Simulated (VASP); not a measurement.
# BaSn2 (P-3m1) in VASP: further runs

Runs on BaSn2. Level: PBE. Tasks: relaxation of cell and atoms.

Everything below comes from runs of VASP 6.6.1. Logs are shortened: lines on timing, memory, paths and dates and some standing lists are left out, and cuts for length are marked.

## (1) The crystal as given

Symmetry: P-3m1, No. 164, trigonal system. The conventional cell has a = 4.652 Å, b = 4.652 Å, c = 5.546 Å, α = 90.00°, β = 90.00°, γ = 120.00°. Ba (site symmetry -3m) is surrounded by 6 Sn at 3.47 Å. Sn (site symmetry 3m) is surrounded by 3 Sn at 2.92 Å.

## (2) Relaxation of cell and atoms, PBE

File INCAR:

```
SYSTEM = BaSn2
PREC = Accurate
ENCUT = 300
EDIFF = 1E-6
ISMEAR = 1
SIGMA = 0.1
LREAL = .FALSE.
LASPH = .TRUE.
NELM = 80
ALGO = Normal
ISIF = 3
LWAVE = .FALSE.
LCHARG = .FALSE.
GGA = PE
IBRION = 2
NSW = 90
EDIFFG = -0.01
```

File KPOINTS:

```
Automatic mesh
0
G
  5 5 4
  0 0 0
```

File POSCAR:

```
BaSn2
1.0
    4.6520000000      0.0000000000      0.0000000000
   -2.3260000000      4.0287501784      0.0000000000
    0.0000000000      0.0000000000      5.5460000000
Ba Sn
1 2
Direct
    0.0000000000      0.0000000000      0.5000000000
    0.6666666667      0.3333333333      0.8969400000
    0.3333333333      0.6666666667      0.1030600000
```

Potentials or basis: VASP PAW PBE potentials, release 64 (Ba_sv, Sn).

Started as:

```bash
$ cat potpaw_PBE.64/Ba_sv/POTCAR potpaw_PBE.64/Sn/POTCAR > POTCAR
$ mpirun -np 1 vasp_std > vasp.out
```

OUTCAR:

```text
SYSTEM = BaSn2
   PREC = Accurate
   ENCUT = 300
   EDIFF = 1E-6
   ISMEAR = 1
   LREAL = .FALSE.
   LASPH = .TRUE.
   NELM = 80
   ISIF = 3
   GGA = PE
   IBRION = 2
   NSW = 90
   EDIFFG = -0.01

 ion  position               nearest neighbor table
   1  0.000  0.000  0.500-   2 3.47   3 3.47   3 3.47   2 3.47   2 3.47   3 3.47
   2  0.667  0.333  0.897-   3 2.92   3 2.92   3 2.92   1 3.47   1 3.47   1 3.47
   3  0.333  0.667  0.103-   2 2.92   2 2.92   2 2.92   1 3.47   1 3.47   1 3.47

  LATTYP: Found a hexagonal cell.
 ALAT       =     4.6520000000
 C/A-ratio  =     1.1921754084

  Lattice vectors:

 A1 = (   4.6520000000,   0.0000000000,   0.0000000000)
 A2 = (  -2.3260000000,   4.0287501784,   0.0000000000)
 A3 = (   0.0000000000,   0.0000000000,   5.5460000000)

Analysis of symmetry for initial positions (statically):
=====================================================================
 Subroutine PRICEL returns:
 Original cell was already a primitive cell.

 Routine SETGRP: Setting up the symmetry group for a
 hexagonal supercell.

 Subroutine GETGRP returns: Found 12 space group operations
 (whereof 12 operations were pure point group operations)
 out of a pool of 24 trial point group operations.

The static configuration has the point symmetry D_3d.

Analysis of symmetry for dynamics (positions and initial velocities):
=====================================================================
 Subroutine PRICEL returns:
 Original cell was already a primitive cell.

 Routine SETGRP: Setting up the symmetry group for a
 hexagonal supercell.

 Subroutine GETGRP returns: Found 12 space group operations
 (whereof 12 operations were pure point group operations)
 out of a pool of 24 trial point group operations.

The dynamic configuration has the point symmetry D_3d.

 Subroutine INISYM returns: Found 12 space group operations
 (whereof 12 operations are pure point group operations),
 and found     1 'primitive' translations

----------------------------------------------------------------------------------------

                                     Primitive cell

  volume of cell :     103.9417

  direct lattice vectors                    reciprocal lattice vectors
     4.652000000  0.000000000  0.000000000     0.214961307  0.124107968  0.000000000
    -2.326000000  4.028750178  0.000000000     0.000000000  0.248215937  0.000000000
     0.000000000  0.000000000  5.546000000     0.000000000  0.000000000  0.180310133

  length of vectors
     4.652000000  4.652000000  5.546000000     0.248215937  0.248215937  0.180310133

  position of ions in fractional coordinates (direct lattice)
     0.000000000  0.000000000  0.500000000
     0.666666667  0.333333333  0.896940000
     0.333333333  0.666666667  0.103060000

  ion indices of the primitive-cell ions
   primitive index   ion index
                 1           1
                 2           2
                 3           3

----------------------------------------------------------------------------------------

 KPOINTS: Automatic mesh

Automatic generation of k-mesh.
 Grid dimensions read from file:
 generate k-points for:    5    5    4

 Generating k-lattice:

  Cartesian coordinates                     Fractional coordinates (reciprocal lattice)
     0.042992261  0.024821594  0.000000000     0.200000000  0.000000000  0.000000000
     0.000000000  0.049643187  0.000000000     0.000000000  0.200000000  0.000000000
     0.000000000  0.000000000  0.045077533     0.000000000  0.000000000  0.250000000

  Length of vectors
     0.049643187  0.049643187  0.045077533

  Shift w.r.t. Gamma in fractional coordinates (k-lattice)
     0.000000000  0.000000000  0.000000000

 Subroutine IBZKPT returns following result:
 ===========================================

 Found     17 irreducible k-points:

 Following reciprocal coordinates:
            Coordinates               Weight
  0.000000  0.000000  0.000000      1.000000
  0.200000 -0.000000  0.000000      6.000000
  0.400000 -0.000000  0.000000      6.000000
  0.200000  0.200000  0.000000      6.000000
  0.400000  0.200000  0.000000      6.000000
  0.000000  0.000000  0.250000      2.000000
[... 9 lines left out ...]
  0.200000  0.200000  0.500000      6.000000
  0.400000  0.200000  0.500000      6.000000
   k-points           NKPTS =     17   k-points in BZ     NKDIM =     17   number of bands    NBANDS=     13
   number of dos      NEDOS =    301   number of ions     NIONS =      3
   total plane-waves  NPLWV =  25088
   dimension x,y,z NGX =    28 NGY =   28 NGZ =   32
   dimension x,y,z NGXF=    56 NGYF=   56 NGZF=   64
   ions per type =               1   2
   NGX,Y,Z   is equivalent  to a cutoff of  10.01, 10.01,  9.59 a.u.
   NGXF,Y,Z  is equivalent  to a cutoff of  20.01, 20.01, 19.18 a.u.
 SYSTEM =  BaSn2
   PREC   = accura    normal or accurate (medium, high low for compatibility)
   ISTART =      0    job   : 0-new  1-cont  2-samecut
   ICHARG =      2    charge: 1-file 2-atom 10-const
   ISPIN  =      1    spin polarized calculation?
   LNONCOLLINEAR =      F non collinear calculations
   LSORBIT =      F    spin-orbit coupling
   LASPH  =      T    aspherical Exc in radial PAW
   ENCUT  =  300.0 eV  22.05 Ry    4.70 a.u.   6.57  6.57  7.83*2*pi/ulx,y,z
   NELM   =     80;   NELMIN=  2; NELMDL= -5     # of ELM steps
   EDIFF  = 0.1E-05   stopping-criterion for ELM
   LREAL  =      F    real-space projection
   EDIFFG = -.1E-01   stopping-criterion for IOM
   NSW    =     90    number of steps for IOM
   IBRION =      2    ionic relax: 0-MD 1-quasi-New 2-CG
   NFREE  =      1    steps in history (QN), initial steepest desc. (CG)
   ISIF   =      3    stress and relaxation
   ISYM   =      2    0-nonsym 1-usesym 2-fastsym
   POTIM  = 0.5000    time-step for ionic-motion
   TEBEG  =    0.0;   TEEND  =   0.0 temperature during run
   PSTRESS=    0.0 pullay stress
   NELECT =      18.0000    total number of electrons
   NUPDOWN=      -1.0000    fix difference up-down
   EMIN   =  10.00;   EMAX   =-10.00  energy-range for DOS
   EFERMI =   0.00;   METHOD = LEGACY
   ISMEAR =     1;   SIGMA  =   0.10  broadening in eV -4-tet -1-fermi 0-gaus
   EFERMI_NEDOS =   21; number of points for ismear=-14 and -15
   IALGO  =     38    algorithm
   IMIX   =      4    mixing-type and parameters
     AMIX     =   0.40;   BMIX     =  1.00
     AMIX_MAG =   1.60;   BMIX_MAG =  1.00
  volume/ion in A,a.u.               =      34.65       233.81
  Fermi-wavevector in a.u.,A,eV,Ry     =   0.912506  1.724386 11.329123  0.832667
  Thomas-Fermi vector in A             =   2.036910
   LORBIT       =      0    0 simple, 1 ext, 2 COOP (PROOUT), +10 PAW based schemes
   GGA     = PE    functional components
   LHFCALC =     F    Hartree Fock is set to
   AEXX    =    0.0000 exact exchange contribution
   IVDW    =     0    specifies the selected vdW correction
   LEPSILON=     F    determine dielectric tensor
   LRPA    =     F    only Hartree local field effects (RPA)
 conjugate gradient relaxation of ions
 non-spin polarized calculation
 Methfessel and Paxton  Order N= 1 SIGMA  =   0.10
  energy-cutoff  :      300.00
  volume of cell :      103.94
 maximum number of plane-waves:      1264
 NGX is ok and might be reduce to    28
   NGX = 13   NGY = 13   NGZ = 15

--------------------------------------- Ionic step        1  -------------------------------------------

 number of electron      18.0000001 magnetization

 Free energy of the ion-electron system (eV)
  ---------------------------------------------------
  ext. energy  EPLUGINS =         0.00000000
  ---------------------------------------------------
  free energy    TOTEN  =       -11.25102163 eV

  energy without entropy =      -11.25210929  energy(sigma->0) =      -11.25138419

------------------------ aborting loop because EDIFF is reached ----------------------------------------

  FORCE on cell =-STRESS in cart. coord.  units (eV):
  Direction    XX          YY          ZZ          XY          YZ          ZX
  --------------------------------------------------------------------------------------
  -------------------------------------------------------------------------------------
  Total        1.8325773      1.8325773      1.0291376      0.0000000      0.0000000     -0.0000000
  in kB       28.2476921     28.2476921     15.8633209      0.0000000      0.0000000     -0.0000000
  external PRESSURE =      24.1195683 kB  Pullay stress =       0.0000000 kB
[... 170 lines left out ...]
  energy  without entropy=      -11.3013144059  energy(sigma->0) =      -11.30044636

--------------------------------------- Ionic step        6  -------------------------------------------

 number of electron      18.0000003 magnetization

 Free energy of the ion-electron system (eV)
  ---------------------------------------------------
  ext. energy  EPLUGINS =         0.00000000
  ---------------------------------------------------
  free energy    TOTEN  =       -11.30047700 eV

  energy without entropy =      -11.30218161  energy(sigma->0) =      -11.30104521

 E-fermi :   3.6861     XC(G=0):  -8.8944

 val. band max:        3.5356702451   @ k =   0.0000   0.2000   0.2500
 cond. band min:       3.7659481023   @ k =   0.0000   0.0000   0.0000
 fundamental gap:      0.2302778571
 Fermi energy:         3.6861034590

 k-point     1 :       0.0000    0.0000    0.0000
  band No.  band energies     occupation
      1     -24.9277      2.00000
      2     -10.2545      2.00000
      3     -10.0386      2.00000
      4     -10.0386      2.00000
      5      -5.9341      2.00000
      6      -0.4119      2.00000
      7       2.2870      2.00000
      8       2.2870      2.00000
      9       2.2924      2.00000
     10       3.7659      0.02070
     11       5.6087     -0.00000
     12       5.6087     -0.00000
     13       6.1492      0.00000
[... 284 lines left out ...]
  FREE ENERGIE OF THE ION-ELECTRON SYSTEM (eV)
  ---------------------------------------------------
  free  energy   TOTEN  =       -11.3004770043 eV

  energy  without entropy=      -11.3021816134  energy(sigma->0) =      -11.30104521

 reached required accuracy - stopping structural energy minimisation
```

Run time: 22 s. Hardware: 1 thread of Intel Xeon 6975P-C (Granite Rapids), shared host; peak memory 0.16 GiB.

What came out:

```
Free energy                            : -11.3005 eV
Relaxed volume                         : 36.73 Å³/atom
Relaxed cell                           : a = 4.779 Å, b = 4.779 Å, c = 5.572 Å, α = 90.00°, β = 90.00°, γ = 120.00°
Space group after relaxing (to 0.05 Å) : P-3m1 (No. 164)
Energy gained by relaxing              : 16.5 meV/atom
Ionic steps                            : 6
Pressure after relaxing                : 0.0 GPa
Largest force after relaxing           : 0.004 eV/Å
Band gap on the k mesh                 : 0.23 eV, indirect (least direct gap 0.42 eV)
```

Forces in eV/Å, atoms in the order of the input:
```
Ba   0.000  0.000  0.000
Sn   0.000  0.000 -0.004
Sn   0.000  0.000  0.004
```

The path:
```
step  energy change (eV)  largest force (eV/Å)  pressure (GPa)  volume (Å³)
   1              0.0000                0.0685            2.41       103.94
   2             -0.0460                0.0356           -0.52       111.98
   3             -0.0486                0.0163           -0.02       110.36
   4             -0.0486                0.0180           -0.06       110.49
   5             -0.0490                0.0118           -0.06       110.42
   6             -0.0495                0.0037           -0.03       110.20
```

Final structure:
```
CELL_PARAMETERS angstrom
4.77886 0.00000 0.00000
-2.38943 4.13861 0.00000
0.00000 0.00000 5.57198
ATOMIC_POSITIONS crystal
Ba 0.00000 0.00000 0.50000
Sn 0.66667 0.33333 0.89696
Sn 0.33333 0.66667 0.10304
```

Levels at points of the mesh, in eV from the valence-band top:
```tsv
k point	band 5	band 6	band 7	band 8	band 9	band 10	band 11	band 12	band 13
(0.00, 0.00, 0.00)	-9.47	-3.95	-1.25	-1.25	-1.24	0.23	2.07	2.07	2.61
(0.00, 0.00, 0.50)	-9.00	-5.08	-0.70	-0.70	-0.66	0.43	0.43	1.37	1.96
```

Caveat: spin-orbit coupling is left out, which moves the levels of the heavy elements; an odd mesh through Γ misses points on the zone boundary, where band edges often lie.

[end of part 1 of 2]
